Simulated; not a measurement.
# TiS3: the cell at several levels of theory, part 3 of 3

Plane waves. Earlier steps stand in the parts before.

### 4 Relaxing with PBE-D4

Input file input.yaml:

```yaml
crystal:
  lattice:
    - [4.9043225187, 0.0, 0.0163913745]
    - [0.0, 3.3746663669, 0.0]
    - [-1.1206696816, 0.0, 8.6078398559]
  atoms:
    - { symbol: Ti, position: [0.2842080971, 0.25, 0.1550822421] }
    - { symbol: Ti, position: [0.7157919029, 0.75, 0.8449177579] }
    - { symbol: S, position: [0.4646547903, 0.25, 0.6749713253] }
    - { symbol: S, position: [0.5353452097, 0.75, 0.3250286747] }
    - { symbol: S, position: [0.7621197176, 0.25, 0.0516379563] }
    - { symbol: S, position: [0.2378802824, 0.75, 0.9483620437] }
    - { symbol: S, position: [0.881709594, 0.25, 0.6689391577] }
    - { symbol: S, position: [0.118290406, 0.75, 0.3310608423] }
kpoints:
  mp_grid: { grid: [6, 8, 4] }
hamiltonian:
  xc: pbe
  dispersion: d4
scf:
  occupations: { method: fermi_dirac, width: 0.02 }
relax:
  f_tol: 0.005
  cell: {}
output:
  write_density: true
  write_potential: true
  elf: true
  volumetric_format: npy
```

On the command line:

```bash
dft run input.yaml --threads 4 --pin off --max-ram 7372MiB --backend cpu --events-out ev --progress --plain --runs-dir out
```

The program printed:

```text
Warning: RAYON_NUM_THREADS=4 ignored (pool sized by the plan → 4); use --threads N
Engine: dft, aarch64-unknown-linux-gnu
Pseudopotentials: kind: paw
Pseudopotential: Ti, paw, valence charge 12, recommended cutoff 420 eV (normal), Ti.paw
Pseudopotential: S, paw, valence charge 6, recommended cutoff 420 eV (normal), S.paw
Functional definition: PBE
  parameter kappa = 0.804
  parameter beta = 0.06672455060314922
  exchange = pbe_x(kappa = kappa, mu = beta*pi^2/3)
  correlation = pbe_c(beta = beta)
Crystal: 8 atoms, lattice volume = 142.526 Å³
Basis set: ecut = 420 eV, 2805 PW (Γ), exchange–correlation on 72×48×120 points (8 copies of the dense FFT grid, shifted against one another)
Bands: 38, of which v1, the nominal top of the filled ones, is band 30 counted from 1 (29 counted from 0)
Symmetry: 4 space group operations
Space group: P21/m (ITA 11), of the structure as read, at distance tolerance 5.2e-5 Å
k-points: 70 of 192
Non-local potential: Ti, projectors of the file, l = 0: 3, l = 1: 2, l = 2: 3, l = 3: 1
Non-local potential: S, projectors of the file, l = 0: 2, l = 1: 2, l = 2: 2
PAW form: soft (Blöchl's): semilocal exchange-correlation on the pseudo side does not see the compensation charge
PAW one-centre angular grid: Ti, 590 points (default); XC on 64 Gauss nodes
PAW one-centre angular grid: S, 110 points (default); XC on 64 Gauss nodes
Initial density: superposition of atomic densities (neutral atoms: chi_scale 0, normalization atom), corrected by the library's trained network
Initial wavefunctions: pseudopotential atomic-orbital guess
Functional: x = pbe(κ = 0.804, μ = 0.2195149727645171), c = pbe(β = 0.06672455060314922)
SCF iter   1: F=—  HF=-10422.097552 eV  |F-HF|=—  |Δ(HF+E_count)|=         —  Δρ=5.61e-3  dr2=1.18e-1  ethr=1.77e-3  ⟨swp⟩=6.1  Hψ=11508  notcnv=0
preconditioner: auto → Resta (q_TF=auto, 2.362 Å⁻¹)  ε∞=7.8  [insulator: Δε(μ)=0.274 eV  Ē_g=7.895 eV  σ=0.020 eV  W_gap=1.00  n_scr=30 (ndim 8)  ℏωp=20.6 eV  f_vac=0.001  D(μ)=0.00/eV (n_scr^D=0)  ε∞_Penn≈7.8]
SCF iter   2: F=—  HF=-10422.087266 eV  |F-HF|=—  |Δ(HF+E_count)|=   1.03e-2  Δρ=2.90e-3  dr2=3.35e-2  ethr=1.97e-4  ⟨swp⟩=1.1  Hψ=3231  notcnv=0  defer=51
SCF iter   3: F=—  HF=-10422.085493 eV  |F-HF|=—  |Δ(HF+E_count)|=   1.77e-3  Δρ=5.22e-4  dr2=6.04e-4  ethr=5.58e-5  ⟨swp⟩=2.1  Hψ=3500  notcnv=0  defer=174
SCF iter   4: F=—  HF=-10422.085479 eV  |F-HF|=—  |Δ(HF+E_count)|=   1.43e-5  Δρ=1.35e-4  dr2=2.87e-5  ethr=1.01e-6  ⟨swp⟩=2.1  Hψ=3654  notcnv=0  defer=174
SCF iter   5: F=—  HF=-10422.085661 eV  |F-HF|=—  |Δ(HF+E_count)|=   1.83e-4  Δρ=4.12e-5  dr2=2.86e-6  ethr=4.79e-8  ⟨swp⟩=2.0  Hψ=4328  notcnv=0  defer=174
SCF iter   6: F=—  HF=-10422.085663 eV  |F-HF|=—  |Δ(HF+E_count)|=   1.59e-6  Δρ=1.08e-5  dr2=2.10e-7  ethr=4.77e-9  ⟨swp⟩=2.0  Hψ=3767  notcnv=0  defer=174
SCF iter   7: F=-10422.085663 eV  HF=-10422.085663 eV  |F-HF|=9.36e-9  |Δ(HF+E_count)|=   9.95e-8  Δρ=3.86e-6  dr2=3.27e-8  ethr=1.67e-10  ⟨swp⟩=8.0  Hψ=15980  notcnv=0
SCF 1 converged in 7 iterations: F = -10422.085663 eV  dr2 = 3.27e-8
relax step   1: F+E_penalty+E_count = -10422.08566291 eV  Δ(F+E_penalty+E_count) = +0.000e0 eV  max|allowed force component| = 1.762e-2 eV/Å  Δτ_max = 0.0000 Å  P = +0.726 GPa  Ω = 142.526 Å³  (7 SCF iters, dr2 threshold 1.00e-7 eV, accepted)
Crystal: 8 atoms, lattice volume = 146.989 Å³
Basis set: ecut = 420 eV, 2861 PW (Γ), exchange–correlation on 72×48×120 points (8 copies of the dense FFT grid, shifted against one another)
Initial density: handed on by an earlier stage of this run
Initial wavefunctions: those handed on with the density
iter 1 solved again at ethr=1.81e-4 eV; its pass at ethr=3.10e-3 eV (dr2=1.08e-1 eV) is discarded
SCF iter   1: F=—  HF=-10422.097464 eV  |F-HF|=—  |Δ(HF+E_count)|=         —  Δρ=5.44e-3  dr2=1.06e-1  ethr=1.81e-4  ⟨swp⟩=1.5  Hψ=14165  notcnv=0
preconditioner: auto → Resta (q_TF=auto, 2.350 Å⁻¹)  ε∞=7.6  [insulator: Δε(μ)=0.301 eV  Ē_g=7.904 eV  σ=0.020 eV  W_gap=1.00  n_scr=34 (ndim 8)  ℏωp=20.3 eV  f_vac=0.010  D(μ)=0.00/eV (n_scr^D=0)  ε∞_Penn≈7.6]
SCF iter   2: F=—  HF=-10422.085801 eV  |F-HF|=—  |Δ(HF+E_count)|=   1.17e-2  Δρ=4.30e-3  dr2=2.98e-2  ethr=1.76e-4  ⟨swp⟩=2.7  Hψ=4208  notcnv=0
SCF iter   3: F=—  HF=-10422.082395 eV  |F-HF|=—  |Δ(HF+E_count)|=   3.41e-3  Δρ=2.14e-3  dr2=1.42e-2  ethr=4.96e-5  ⟨swp⟩=3.1  Hψ=4558  notcnv=0
SCF iter   4: F=—  HF=-10422.080771 eV  |F-HF|=—  |Δ(HF+E_count)|=   1.62e-3  Δρ=6.33e-4  dr2=9.52e-4  ethr=2.37e-5  ⟨swp⟩=2.4  Hψ=4164  notcnv=0
SCF iter   5: F=—  HF=-10422.080809 eV  |F-HF|=—  |Δ(HF+E_count)|=   3.86e-5  Δρ=1.78e-4  dr2=9.22e-5  ethr=1.59e-6  ⟨swp⟩=2.4  Hψ=3939  notcnv=0
SCF iter   6: F=—  HF=-10422.081157 eV  |F-HF|=—  |Δ(HF+E_count)|=   3.48e-4  Δρ=5.23e-5  dr2=8.46e-6  ethr=1.54e-7  ⟨swp⟩=2.0  Hψ=3802  notcnv=0
SCF iter   7: F=-10422.081163 eV  HF=-10422.081163 eV  |F-HF|=1.70e-7  |Δ(HF+E_count)|=   5.22e-6  Δρ=1.08e-5  dr2=2.14e-7  ethr=1.33e-9  ⟨swp⟩=7.5  Hψ=18824  notcnv=0
SCF 2 converged in 7 iterations: F = -10422.081163 eV  dr2 = 2.14e-7
relax step   2: F+E_penalty+E_count = -10422.08116280 eV  Δ(F+E_penalty+E_count) = +4.500e-3 eV  max|allowed force component| = 1.288e-1 eV/Å  Δτ_max = 0.0676 Å  P = +0.041 GPa  Ω = 146.989 Å³  energy of the carried Pulay correction = -2.665e-4 eV  (7 SCF iters, dr2 threshold 8.00e-7 eV, rejected (line search))
Crystal: 8 atoms, lattice volume = 145.308 Å³
Basis set: ecut = 420 eV, 2833 PW (Γ), exchange–correlation on 72×48×120 points (8 copies of the dense FFT grid, shifted against one another)
iter 1 solved again at ethr=3.04e-5 eV; its pass at ethr=3.10e-3 eV (dr2=1.83e-2 eV) is discarded
SCF iter   1: F=—  HF=-10422.093120 eV  |F-HF|=—  |Δ(HF+E_count)|=         —  Δρ=3.48e-3  dr2=1.85e-2  ethr=3.04e-5  ⟨swp⟩=2.1  Hψ=13819  notcnv=0
preconditioner: auto → Resta (q_TF=auto, 2.354 Å⁻¹)  ε∞=7.8  [insulator: Δε(μ)=0.282 eV  Ē_g=7.853 eV  σ=0.020 eV  W_gap=1.00  n_scr=34 (ndim 8)  ℏωp=20.4 eV  f_vac=0.004  D(μ)=0.00/eV (n_scr^D=0)  ε∞_Penn≈7.8]
SCF iter   2: F=—  HF=-10422.090055 eV  |F-HF|=—  |Δ(HF+E_count)|=   3.07e-3  Δρ=1.83e-3  dr2=4.37e-3  ethr=3.04e-5  ⟨swp⟩=2.4  Hψ=3524  notcnv=0
SCF iter   3: F=—  HF=-10422.089319 eV  |F-HF|=—  |Δ(HF+E_count)|=   7.36e-4  Δρ=2.97e-4  dr2=1.62e-4  ethr=7.29e-6  ⟨swp⟩=2.0  Hψ=3809  notcnv=0
SCF iter   4: F=—  HF=-10422.089341 eV  |F-HF|=—  |Δ(HF+E_count)|=   2.23e-5  Δρ=7.21e-5  dr2=1.18e-5  ethr=2.71e-7  ⟨swp⟩=2.1  Hψ=4073  notcnv=0
SCF iter   5: F=—  HF=-10422.089514 eV  |F-HF|=—  |Δ(HF+E_count)|=   1.73e-4  Δρ=2.28e-5  dr2=1.06e-6  ethr=1.96e-8  ⟨swp⟩=2.0  Hψ=3877  notcnv=0
SCF iter   6: F=—  HF=-10422.089514 eV  |F-HF|=—  |Δ(HF+E_count)|=   1.24e-8  Δρ=5.28e-6  dr2=6.40e-8  ethr=1.77e-9  ⟨swp⟩=2.0  Hψ=4017  notcnv=0
SCF iter   7: F=—  HF=-10422.089514 eV  |F-HF|=—  |Δ(HF+E_count)|=   5.81e-8  Δρ=1.25e-6  dr2=2.80e-9  ethr=1.07e-10  ⟨swp⟩=2.0  Hψ=4172  notcnv=0
SCF iter   8: F=—  HF=-10422.089514 eV  |F-HF|=—  |Δ(HF+E_count)|=   2.54e-9  Δρ=3.55e-7  dr2=2.60e-10  ethr=4.67e-12  ⟨swp⟩=2.0  Hψ=3910  notcnv=0
SCF iter   9: F=-10422.089514 eV  HF=-10422.089514 eV  |F-HF|=5.46e-12  |Δ(HF+E_count)|=  2.09e-10  Δρ=1.19e-7  dr2=2.68e-11  ethr=1.00e-12  ⟨swp⟩=6.0  Hψ=12351  notcnv=0
SCF 3 converged in 9 iterations: F = -10422.089514 eV  dr2 = 2.68e-11
relax step   3: F+E_penalty+E_count = -10422.08951406 eV  Δ(F+E_penalty+E_count) = -3.851e-3 eV  max|allowed force component| = 4.450e-2 eV/Å  Δτ_max = 0.0176 Å  P = -0.439 GPa  Ω = 145.308 Å³  energy of the carried Pulay correction = -1.671e-4 eV  (9 SCF iters, accepted)
[... 13 lines left out ...]
relax step   4: F+E_penalty+E_count = -10422.09088586 eV  Δ(F+E_penalty+E_count) = -1.372e-3 eV  max|allowed force component| = 1.753e-2 eV/Å  Δτ_max = 0.0064 Å  P = -0.012 GPa  Ω = 144.922 Å³  energy of the carried Pulay correction = -1.441e-4 eV  (6 SCF iters, dr2 threshold 8.00e-7 eV, accepted)
[... 11 lines left out ...]
relax step   5: F+E_penalty+E_count = -10422.09078947 eV  Δ(F+E_penalty+E_count) = +9.640e-5 eV  max|allowed force component| = 6.355e-2 eV/Å  Δτ_max = 0.0098 Å  P = +0.058 GPa  Ω = 145.045 Å³  energy of the carried Pulay correction = -1.514e-4 eV  (6 SCF iters, dr2 threshold 2.18e-8 eV, rejected (line search))
[... 11 lines left out ...]
relax step   6: F+E_penalty+E_count = -10422.09106584 eV  Δ(F+E_penalty+E_count) = -1.800e-4 eV  max|allowed force component| = 5.233e-3 eV/Å  Δτ_max = 0.0047 Å  P = +0.012 GPa  Ω = 144.977 Å³  energy of the carried Pulay correction = -1.474e-4 eV  (7 SCF iters, accepted)
[... 9 lines left out ...]
relax step   7: F+E_penalty+E_count = -10422.09109718 eV  Δ(F+E_penalty+E_count) = -3.134e-5 eV  max|allowed force component| = 1.005e-3 eV/Å  Δτ_max = 0.0051 Å  P = +0.000 GPa  Ω = 145.019 Å³  energy of the carried Pulay correction = -1.499e-4 eV  (6 SCF iters, dr2 threshold 1.71e-9 eV, accepted)
Initial wavefunctions: pseudopotential atomic-orbital guess (no wavefunctions were taken with the density)
iter 1 solved again at ethr=1.34e-7 eV; its pass at ethr=3.10e-3 eV (dr2=8.04e-5 eV) is discarded
SCF iter   1: F=—  HF=-10422.090946 eV  |F-HF|=—  |Δ(HF+E_count)|=         —  Δρ=7.70e-5  dr2=1.95e-7  ethr=1.34e-7  ⟨swp⟩=3.0  Hψ=18529  notcnv=0
preconditioner: auto → Resta (q_TF=auto, 2.355 Å⁻¹)  ε∞=7.7  [insulator: Δε(μ)=0.260 eV  Ē_g=7.877 eV  σ=0.020 eV  W_gap=1.00  n_scr=34 (ndim 8)  ℏωp=20.5 eV  f_vac=0.005  D(μ)=0.00/eV (n_scr^D=0)  ε∞_Penn≈7.7]
SCF iter   2: F=—  HF=-10422.091212 eV  |F-HF|=—  |Δ(HF+E_count)|=   2.66e-4  Δρ=3.90e-5  dr2=4.98e-8  ethr=3.25e-10  ⟨swp⟩=2.0  Hψ=4374  notcnv=0
SCF iter   3: F=—  HF=-10422.091242 eV  |F-HF|=—  |Δ(HF+E_count)|=   3.09e-5  Δρ=1.52e-6  dr2=1.29e-9  ethr=8.29e-11  ⟨swp⟩=2.0  Hψ=3794  notcnv=0
SCF iter   4: F=—  HF=-10422.091242 eV  |F-HF|=—  |Δ(HF+E_count)|=   3.05e-8  Δρ=3.96e-7  dr2=2.02e-10  ethr=2.15e-12  ⟨swp⟩=2.1  Hψ=3917  notcnv=0
iter 5 did not close the SCF: its close was put off for the readings that it lacked (scf_convergence_deferred on its scf_iter line)
SCF iter   5: F=-10422.091242 eV  HF=-10422.091242 eV  |F-HF|=0.00e0  |Δ(HF+E_count)|=  2.91e-11  Δρ=6.01e-8  dr2=6.00e-12  ethr=1.00e-12  ⟨swp⟩=1.0  Hψ=2660  notcnv=0
SCF iter   6: F=-10422.091242 eV  HF=-10422.091242 eV  |F-HF|=3.64e-12  |Δ(HF+E_count)|=  3.64e-12  Δρ=1.91e-8  dr2=6.07e-13  ethr=1.00e-12  ⟨swp⟩=4.0  Hψ=10712  notcnv=0
SCF 8 converged in 6 iterations: F = -10422.091242 eV  dr2 = 6.07e-13
relax step   8: F+E_penalty+E_count = -10422.09124250 eV  Δ(F+E_penalty+E_count) = -1.453e-4 eV  max|allowed force component| = 1.005e-3 eV/Å  Δτ_max = 0.0000 Å  P = +0.000 GPa  Ω = 145.019 Å³  stress off target by 7.62e-3 GPa  SCF on the basis re-selected at this cell (its energy is not comparable with the rows above)  (6 SCF iters)
basis re-selected at this cell: Δ(F+E_penalty+E_count) = -1.453e-4 eV, ΔP = +0.000 GPa vs the last step (what re-selecting the basis moved, of the pressure what is left beyond the Pulay correction that the steps carried, after the strain that the cell walked since its last selection, with what the two solves' SCF thresholds leave and, on support functions, any second-order correction that the steps lacked; it is no measure of the basis error at this ecutwfc). This SCF's stress stands 7.62e-3 GPa from its target on what of the cell is left free (relax.cell.stress_tol is 5.00e-2 GPa) and its largest allowed force component is 1.00e-3 eV/Å (relax.f_tol is 5.00e-3 eV/Å): within both
SCF converged after 6 iterations
Free energy (F): -10422.091242 eV
Harris-Foulkes:  -10422.091242 eV  (|F-HF|=3.64e-12)
Internal energy: -10422.091232 eV  (E = F + TS)
E sigma→0 (E₀):  -10422.091237 eV
Entropy (-TS):   -0.000010 eV (-0.001 meV/atom)
Fermi energy:    8.346829 eV
--- Per-component energies (eV) ---
  E_band       = -389.915628
  E_kinetic    = 1189.819467
  E_local      = -3603.998410  (includes V_loc(G=0)·N_el)
  E_nonlocal   = 185.186101
  E_hartree    = 1490.403126
  E_xc         = -780.931730
  E_vxc        = -773.094599  (∫ρ·V_xc dr)
  E_paw        = -5695.182498  (= ΣΔE_a)
  E_vpaw       = -368.634690  (= ΣTr[D̂ρ^β])
  E_aug_tail   = 0.000261  (compensation charges beyond the density's cutoff)
  E_ewald      = -3204.745061
  E_disp       = -2.642489  (pairwise vdW)
  E_smearing   = -0.000010  (= −TS)
  E_closure    = -0.000000  (closes the sum)
  Σ components = -10422.091242   (vs F -10422.091242, Δ=0.00e0)
--- Forces (eV/Å), atoms counted from 1 ---
  atom   1  Ti    -0.00100482     0.00000000     0.00075257
  atom   2  Ti     0.00100482    -0.00000000    -0.00075257
  atom   3  S      0.00063327    -0.00000000     0.00041762
  atom   4  S     -0.00063327     0.00000000    -0.00041762
  atom   5  S     -0.00022498     0.00000000    -0.00024157
  atom   6  S      0.00022498    -0.00000000     0.00024157
  atom   7  S      0.00051573     0.00000000     0.00024215
  atom   8  S     -0.00051573    -0.00000000    -0.00024215
  max |Σ_I F_I| component: 2.17e-19 eV/Å
--- Stress (GPa, compression-positive) ---
        0.003473      -0.000000      -0.005914
       -0.000000      -0.001706      -0.000000
       -0.005914      -0.000000      -0.000816
  P = ⅓ Tr σ = 0.0003 GPa (0.003 kbar)
--- Band table (eV; the first three rows and the last of 70) ---
  k-point 0: bands = ["-48.8972", "-48.8959", "-25.2519", "-25.2366", "-25.1898", "-25.1861", "-25.0068", "-24.9963", "-7.6908", "-7.3418", "-5.0965", "-3.3357", "-2.3328", "-2.2851", "1.5312", "1.8851", "3.0106", "3.0892", "3.2285", "4.6547", "4.7816", "5.5397", "6.0202", "6.8782", "7.2417", "7.2645", "7.5971", "7.7349", "8.1717", "8.2074", "8.6109", "8.8756", "10.4154", "10.5587", "10.8664", "10.8799", "11.0696", "11.1453"]
  k-point 1: bands = ["-48.8972", "-48.8959", "-25.2519", "-25.2366", "-25.1898", "-25.1861", "-25.0068", "-24.9963", "-7.6536", "-7.3908", "-5.0770", "-3.3353", "-2.3305", "-2.2876", "1.5842", "1.8859", "2.4072", "3.1154", "3.9073", "4.6365", "4.7957", "5.5745", "6.0416", "6.7760", "6.9857", "7.3696", "7.6022", "7.7288", "8.1307", "8.1911", "8.5117", "8.9915", "10.4162", "10.5377", "10.8707", "10.8924", "11.0153", "11.1314"]
  k-point 2: bands = ["-48.8972", "-48.8959", "-25.2518", "-25.2367", "-25.1898", "-25.1861", "-25.0068", "-24.9963", "-7.5937", "-7.4622", "-5.0578", "-3.3348", "-2.3279", "-2.2904", "1.6975", "1.8504", "2.1004", "3.1164", "4.3162", "4.6212", "4.8070", "5.6823", "6.0635", "6.4290", "6.9612", "7.3841", "7.6081", "7.7217", "8.0899", "8.1775", "8.4673", "9.0566", "10.4047", "10.5370", "10.8713", "10.9061", "10.9788", "11.1169"]
  k-point 69: bands = ["-48.8894", "-48.8894", "-25.2963", "-25.2963", "-25.2239", "-25.2239", "-24.9924", "-24.9924", "-6.7703", "-6.7703", "-3.7096", "-3.7096", "-3.0141", "-3.0141", "2.3301", "2.3301", "3.5882", "3.5882", "4.2148", "4.2148", "4.3996", "4.3996", "5.1186", "5.1186", "6.1059", "6.1059", "6.3888", "6.3888", "6.7462", "6.7462", "9.3234", "9.3234", "10.1916", "10.1916", "10.2358", "10.2358", "11.2867", "11.2867"]
--- Relaxed structure (7 steps of the walk, 5 accepted, 1 SCFs on fresh bases) ---
  F+E_penalty+E_count = -10422.09124250 eV   max|allowed force component| = 1.005e-3 eV/Å   (the final SCF, on the basis selected at the relaxed cell)
  cell:  # Å, volume = 145.0187 Å³
    - [4.932135913632388, 6.751684351256483e-19, 0.019432062812844188]
    - [4.4251316658819505e-19, 3.3845135781995777, 6.60352933131386e-18]
    - [-1.1219396700829125, 1.669682444192078e-17, 8.683035668234906]
  atoms:
    - { symbol: Ti, position: [0.28375316466491274, 0.25, 0.15376301173447354] }
    - { symbol: Ti, position: [0.7162468353350872, 0.75, 0.8462369882655264] }
    - { symbol: S, position: [0.4676814263372614, 0.25, 0.6769515260411935] }
    - { symbol: S, position: [0.5323185736627385, 0.75, 0.3230484739588066] }
    - { symbol: S, position: [0.7617733981467281, 0.25, 0.050966116634567536] }
    - { symbol: S, position: [0.2382266018532717, 0.75, 0.949033883365432] }
    - { symbol: S, position: [0.8825153363938235, 0.25, 0.6721870696832906] }
    - { symbol: S, position: [0.11748466360617646, 0.75, 0.32781293031670933] }
```

Run time: 91 s. Hardware: 4 threads of Arm Neoverse N1, shared host; peak memory 0.67 GiB.

The steps:

```csv
step,energy change (meV/atom),largest force (eV/Å),pressure (GPa),volume (Å³/atom)
1,0.0,0.0176,0.73,17.816
2*,0.6,0.1288,0.04,18.374
3,-0.5,0.0445,-0.44,18.163
4,-0.7,0.0175,-0.01,18.115
5*,-0.6,0.0635,0.06,18.131
6,-0.7,0.0052,0.01,18.122
7,-0.7,0.0010,0.00,18.127
8,-0.7,0.0010,0.00,18.127
```

A star marks a trial step that the optimiser took back.

The table lists every geometry solved, with passes on a fresh basis, whose energies don't compare exactly with the rows above.

|  | before | after | change |
| --- | --- | --- | --- |
| a (Å) | 4.904 | 4.932 | +0.57 % |
| b (Å) | 3.375 | 3.385 | +0.29 % |
| c (Å) | 8.680 | 8.755 | +0.86 % |
| β (°) | 97.226 | 97.137 | -0.09 % |
| volume (Å³/atom) | 17.816 | 18.127 | +1.75 % |
| shortest distance (Å) | 2.053 | 2.052 | -0.05 % |
| space group | P2_1/m | P2_1/m | same |

Density in a lattice plane of the grid's cell (edges 4.93 and 8.76 Å, at 0.250 of the third edge), which holds Ti and S.

Ten even steps from '0' (0.02 e/Å³) to '9' (9.86 e/Å³):
```
00000000000000
00000000000000
00000000000000
00000000000000
00000011000011
00000000100100
10000100100000
00000010000011
00000000000000
00000000000000
00000000000000
00000000000000
00000000000000
00000000000000
00000000000000
00046510000000
00279710000000
00145300001010
00000000010010
00000000001100
```
Columns run along the first of these edges and rows up along the second, over one cell in 14 and 20 even steps from the bottom left corner. Atoms in the plane (fractional): Ti at (0.28, 0.15), S at (0.47, 0.68), S at (0.76, 0.05), S at (0.88, 0.67).

ELF in the same plane.

Values, 12 rows by 6 columns:
```
0.05 0.08 0.07 0.09 0.65 0.56
0.29 0.03 0.09 0.45 0.18 0.30
0.84 0.09 0.73 0.82 0.52 0.78
0.76 0.15 0.80 0.06 0.75 0.07
0.90 0.10 0.92 0.85 0.53 0.89
0.13 0.02 0.20 0.15 0.06 0.47
0.02 0.04 0.02 0.03 0.02 0.01
0.07 0.13 0.05 0.13 0.06 0.01
0.08 0.09 0.25 0.10 0.06 0.05
0.31 0.59 0.26 0.10 0.72 0.80
0.76 0.39 0.51 0.42 0.80 0.58
0.36 0.10 0.10 0.36 0.69 0.69
```
Columns run along the first of these edges and rows up along the second, over one cell in 6 and 12 even steps from the bottom left corner. Atoms in the plane (fractional): Ti at (0.28, 0.15), S at (0.47, 0.68), S at (0.76, 0.05), S at (0.88, 0.67).

Both are smooth fields of the valence electrons: close to the nuclei they are not physical.

The highest ELF values outside the cores: 0.94 beside S, off the lines to its neighbours, 1.0 Å from S; 0.91 on the S–Ti line, 0.9 Å from S; 0.91 in the shell around S, 0.8 Å from S.

### 5 The cells side by side

What follows sums up all 3 parts.

| level | a (Å) | b (Å) | c (Å) | β (°) | volume (Å³/atom) | space group | SCF geometries | from measured (%) |
| --- | --- | --- | --- | --- | --- | --- | --- | --- |
| PBE-D3(BJ) | 4.904 | 3.375 | 8.680 | 97.226 | 17.816 | P2_1/m | 7 | -1.7 |
| r2SCAN+rVV10 | 4.996 | 3.403 | 8.817 | 97.444 | 18.581 | P2_1/m | 7 | +2.6 |
| PBE-D4 | 4.932 | 3.385 | 8.755 | 97.137 | 18.127 | P2_1/m | 8 | +0.1 |

In words: The first relaxation changed the volume by -1.7 % from the start. The volume runs from PBE-D3(BJ) (least) to r2SCAN+rVV10 (most), a spread of 4.3 %, or 1.4 % in length if all axes shared it alike. The measured volume is 18.12 Å³/atom at 293 K (Crystallography Open Database); PBE-D4 comes nearest (+0.1 %). The calculation is for a static lattice, without the thermal expansion and zero-point motion that a measured cell holds.
